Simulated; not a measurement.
Step by step: NbH2, relaxation of cell and atoms

Level of theory: DFT, PBE, all-electron LAPW, scalar-relativistic.

Command: `dft run input.yaml --threads 1 --pin off --max-ram 3072MiB --backend cpu --events-out ev --progress --plain --runs-dir out` The run took 32 s on 1 thread of Arm Neoverse V2, with other jobs on the host, peak memory 0.32 GiB.

```yaml
crystal:
  lattice:
    - [0.0, 2.3407860734, 2.3407860734]
    - [2.3407860734, 0.0, 2.3407860734]
    - [2.3407860734, 2.3407860734, 0.0]
  atoms:
    - { symbol: Nb, position: [0.0, 0.0, 0.0] }
    - { symbol: H, position: [0.25, 0.25, 0.25] }
    - { symbol: H, position: [0.75, 0.75, 0.75] }
kpoints:
  mp_grid: { grid: [12, 12, 12] }
scf:
  occupations: { method: fermi_dirac, width: 0.05 }
hamiltonian:
  xc: pbe
  pseudopotentials: { kind: all_electron, lapw: { basis_error: 0.001 } }
output:
  forces: true
  stress: true
relax:
  f_tol: 0.005
  max_steps: 80
  cell: {}
```

Spin polarisation is left out, and whether a magnetic state lies lower isn't shown here.

The geometry is COD entry 9009022, unchecked; take it as a test cell. The listed cell was then made from it by scaling, straining or moving an atom.

Each frame lists the cell vectors (Å), then Cartesian positions (Å); symmetry keeps all forces zero. Free energies count from the first step, -103978.1250 eV.

The walk took 6 evaluations in all; steps that aren't listed are left out.

Step 1: E = 0.0 meV, P = -12.01 GPa

```
cell 0.0000 2.3408 2.3408 2.3408 0.0000 2.3408 2.3408 2.3408 0.0000
Nb    0.0000    0.0000    0.0000
H     1.1704    1.1704    1.1704
H     3.5112    3.5112    3.5112
```

Step 2:

```
cell 0.0000 2.2267 2.2267 2.2267 0.0000 2.2267 2.2267 2.2267 0.0000
Nb    0.0000    0.0000    0.0000
H     1.1133    1.1133    1.1133
H     3.3400    3.3400    3.3400
```

Step 3: E = -77.2 meV, P = -1.53 GPa

```
cell 0.0000 2.2865 2.2865 2.2865 0.0000 2.2865 2.2865 2.2865 0.0000
Nb    0.0000    0.0000    0.0000
H     1.1433    1.1433    1.1433
H     3.4298    3.4298    3.4298
```

**Question.** Give the energy, pressure of step 2.

**Answer.** E = -8.4 meV, P = 14.64 GPa
```
Nb    0.0000    0.0000    0.0000
H     1.1133    1.1133    1.1133
H     3.3400    3.3400    3.3400
```

**Question.** How does the relaxation end?

**Answer.** It converges, with a = 4.560 Å, b = 4.560 Å, c = 4.560 Å, α = 90.00°, β = 90.00°, γ = 90.00° (conventional cell, space group Fm-3m). The last solve (on a basis chosen afresh for the final cell, so its energy is not quite comparable) gives E = -78.2 meV, P = 0.00 GPa:
```
cell 0.0000 2.2799 2.2799 2.2799 0.0000 2.2799 2.2799 2.2799 0.0000
Nb    0.0000    0.0000    0.0000
H     1.1400    1.1400    1.1400
H     3.4199    3.4199    3.4199
```
